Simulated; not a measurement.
# Structure optimisation: zirconium, hcp

These are results of DFT, revPBE, plane waves (420 eV) with PAW, scalar-relativistic, not measurements. The PAW files were generated under PBE, with cores re-solved for the functional.

k-point mesh 11×11×6, Fermi-Dirac smearing 0.05 eV, starting moments 1.00 ×2 μB. Cell and atoms relax.

Starting structure:

```yaml
crystal:
  lattice:
    - [3.23200, 0.00000, 0.00000]
    - [-1.61600, 2.79899, 0.00000]
    - [0.00000, 0.00000, 5.14700]
  atoms:
    - { symbol: Zr, position: [0.33333, 0.66667, 0.25000] }
    - { symbol: Zr, position: [0.66667, 0.33333, 0.75000] }
```

Task: The pressure at the start is 2.0 GPa. By how much does the volume change?

Result: From 23.28 to 23.79 Å³ per atom, 2.2 %. The final cell has a = 3.254 Å, c = 5.189 Å (c/a = 1.595).

Task: How much energy does the relaxation gain?

Result: 3.1 meV per atom.

Path of the relaxation (the plane waves are chosen anew near the end, which can shift the energy a little):

```json
{"step": "0", "E − E(final) (meV/atom)": "3.15", "V (Å³/atom)": "23.281", "P (GPa)": "2.02", "max force (eV/Å)": "0.000"}
{"step": "1", "E − E(final) (meV/atom)": "0.06", "V (Å³/atom)": "23.801", "P (GPa)": "-0.06", "max force (eV/Å)": "0.000"}
{"step": "2", "E − E(final) (meV/atom)": "0.06", "V (Å³/atom)": "23.786", "P (GPa)": "0.00", "max force (eV/Å)": "0.000"}
{"step": "3", "E − E(final) (meV/atom)": "0.00", "V (Å³/atom)": "23.786", "P (GPa)": "0.00", "max force (eV/Å)": "0.000"}
```

Task: Which magnetic state does it end in?

Result: non-magnetic.

Run time: a run of the revPBE relaxation behind this (2 atoms in its input) took 7.6 s of wall time on 4 threads (processor not recorded). The program was a development build.
